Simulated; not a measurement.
**ZnSe (F-43m), symmetry broken, then relaxed**

The calculation used DFT PBE, scalar-relativistic, plane waves, PAW. The runs took a 420 eV cutoff, a Γ-centred 8×8×8 mesh and Gaussian smearing (0.05 eV). No spin polarisation. Energies are free energies at this smearing, counted from the undisturbed cell; pressure is positive in compression.

The starting cell (relaxed at this level):

```
Zn Se
1.0
     0.00000    2.86592    2.86592
     2.86592    0.00000    2.86592
     2.86592    2.86592    0.00000
Zn Se
1 1
Direct
  0.00000 0.00000 0.00000
  0.75000 0.75000 0.75000
```

The atoms are displaced (Å, in the unstrained cell):

| atom | ux | uy | uz |
| --- | --- | --- | --- |
| Zn1 | 0.020 | 0.104 | 0.159 |
| Se2 | -0.020 | -0.104 | -0.159 |

Cell and atoms are then relaxed.

Does the relaxation return to the undisturbed structure?

Yes (up to a choice of domain or origin): same space group and volume, and an energy 0.0 meV/atom from it. The disturbance itself cost 170.8 meV/atom. The final space group reads F-43m (tolerance 0.05 Å) and the volume changes by 0.05 %.

Final structure:

```yaml
crystal:
  lattice:
    - [-0.00241, 2.86747, 2.86569]
    - [2.86662, -0.00069, 2.86397]
    - [2.86618, 2.86532, -0.00025]
  atoms:
    - { symbol: Zn, position: [0.00019, 0.99998, 0.99993] }
    - { symbol: Se, position: [0.74981, 0.75002, 0.75007] }
```

The relaxation, step by step (energy from the first step; small jumps at an unchanged geometry come where the plane waves are selected anew for the new cell):

```
step  ΔE (meV/atom) largest force component (eV/Å) pressure (GPa)
   1            0.0                           1.559            3.23
   2         -120.7                           0.836            1.61
   3         -170.2                           0.003           -0.16
   4         -170.8                           0.000            0.00
   5         -170.8                           0.000            0.00
```

Wall times with 2 atoms in the input, where recorded: PBE single point (2 runs), 7.4 to 18 s each on 1 to 2 threads; PBE cell relaxation, 2.1 min on 2 threads. They ran on Intel Xeon Platinum 8259CL (Skylake/Cascade Lake) or Intel Xeon at 2.5 GHz (Skylake/Cascade Lake). Launch command of the longest: `dft run input.yaml --threads 2 --pin off --max-ram 5120MiB --backend cpu --events-out ev --progress --plain --runs-dir out`. Each time covers all that its run computed. The hosts were shared, and the program was a development build.
